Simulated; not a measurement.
# KCSN: a single-point run

Wanted: field gradients for KCSN.

Computed with an electronic-structure code (DFT, PBE, plane-wave PAW, default files, scalar-relativistic, frozen cores, unless a step's input says otherwise).

### Step 1. The starting structure

It takes space group Pbcm (No. 57, orthorhombic). Conventional cell: a = 3.625 Å, b = 3.547 Å, c = 4.110 Å, α = 90.00°, β = 90.00°, γ = 90.00°. Around K (site symmetry 2) lie 4 N at 1.60 to 1.63 Å and 4 S at 1.79 to 1.86 Å and 8 C at 1.87 to 2.31 Å and 4 K at 2.05 to 2.29 Å. Around C (site symmetry m) lie 1 N at 0.63 Å. S (site symmetry m) has 1 C at 0.86 Å as nearest neighbours. N (site symmetry m) has 1 C at 0.63 Å as nearest neighbours.

Structure file:

```cif
data_structure
_symmetry_space_group_name_H-M 'P 1'
_symmetry_Int_Tables_number 1
_cell_length_a 3.6248
_cell_length_b 3.5473
_cell_length_c 4.1099
_cell_angle_alpha 90.000
_cell_angle_beta 90.000
_cell_angle_gamma 90.000
_cell_volume 52.85
loop_
_atom_site_label
_atom_site_type_symbol
_atom_site_fract_x
_atom_site_fract_y
_atom_site_fract_z
_atom_site_occupancy
K1 K 0.80124 0.75000 0.50000 1
K2 K 0.19876 0.25000 0.00000 1
K3 K 0.19876 0.25000 0.50000 1
K4 K 0.80124 0.75000 0.00000 1
C1 C 0.23169 0.71279 0.75000 1
C2 C 0.23169 0.78721 0.25000 1
C3 C 0.76831 0.28721 0.25000 1
C4 C 0.76831 0.21279 0.75000 1
S1 S 0.39518 0.88967 0.75000 1
S2 S 0.39518 0.61033 0.25000 1
S3 S 0.60482 0.38967 0.75000 1
S4 S 0.60482 0.11033 0.25000 1
N1 N 0.88829 0.08376 0.75000 1
N2 N 0.88829 0.41624 0.25000 1
N3 N 0.11171 0.58376 0.75000 1
N4 N 0.11171 0.91624 0.25000 1
```

### Step 2. The run

The input, input.yaml:

```yaml
crystal:
  lattice:
    - [3.62482117, 0.0, 0.0]
    - [0.0, 3.54725388, 0.0]
    - [0.0, 0.0, 4.10987222]
  atoms:
    - { symbol: K, position: [0.801242, 0.75, 0.5] }
    - { symbol: K, position: [0.198758, 0.25, 0.0] }
    - { symbol: K, position: [0.198758, 0.25, 0.5] }
    - { symbol: K, position: [0.801242, 0.75, 0.0] }
    - { symbol: C, position: [0.231694, 0.712785, 0.75] }
    - { symbol: C, position: [0.231694, 0.787215, 0.25] }
    - { symbol: C, position: [0.768306, 0.287215, 0.25] }
    - { symbol: C, position: [0.768306, 0.212785, 0.75] }
    - { symbol: S, position: [0.395181, 0.889669, 0.75] }
    - { symbol: S, position: [0.395181, 0.610331, 0.25] }
    - { symbol: S, position: [0.604819, 0.389669, 0.75] }
    - { symbol: S, position: [0.604819, 0.110331, 0.25] }
    - { symbol: "N", position: [0.888287, 0.083762, 0.75] }
    - { symbol: "N", position: [0.888287, 0.416238, 0.25] }
    - { symbol: "N", position: [0.111713, 0.583762, 0.75] }
    - { symbol: "N", position: [0.111713, 0.916238, 0.25] }
kpoints:
  mp_grid: { grid: [4, 4, 4] }
scf:
  occupations: { method: fermi_dirac, width: 0.02 }
  max_iter: 100
hamiltonian:
  xc: pbe
  pseudopotentials: { kind: paw, frozen_core: stored }
output:
  forces: true
  stress: true
  populations: true
  efg: { quadrupole_moments_barn: { K: 0.0603, S: -0.0694, "N": 0.02044 } }
```

Run with:

```sh
$ dft run input.yaml --threads 1 --pin off --max-ram 3072MiB --backend cpu --events-out ev --progress --plain --runs-dir out
```

Q: Will this input give a usable result? If not, why, and what should change?

This run ends as converged. It gives a pressure of 3192 GPa and a largest force of 388.3 eV/Å, which is large; a structure far from rest gives such values too, whatever the setting.

Lengths in ångström are taken as bohr, or scaled as if they were, so every distance is 0.53 of its value. The shortest distance in the input is 0.63 Å, between atoms 5 (C) and 15 (N).

Fix: give the lengths in the unit that the input reads.

Of two timed runs behind this (inputs of 16 atoms), the shorter needed 16 s of wall time and the longer 31 s, on one thread of Intel Xeon Platinum 8488C (Sapphire Rapids). The hosts were shared, and the program was a development build.
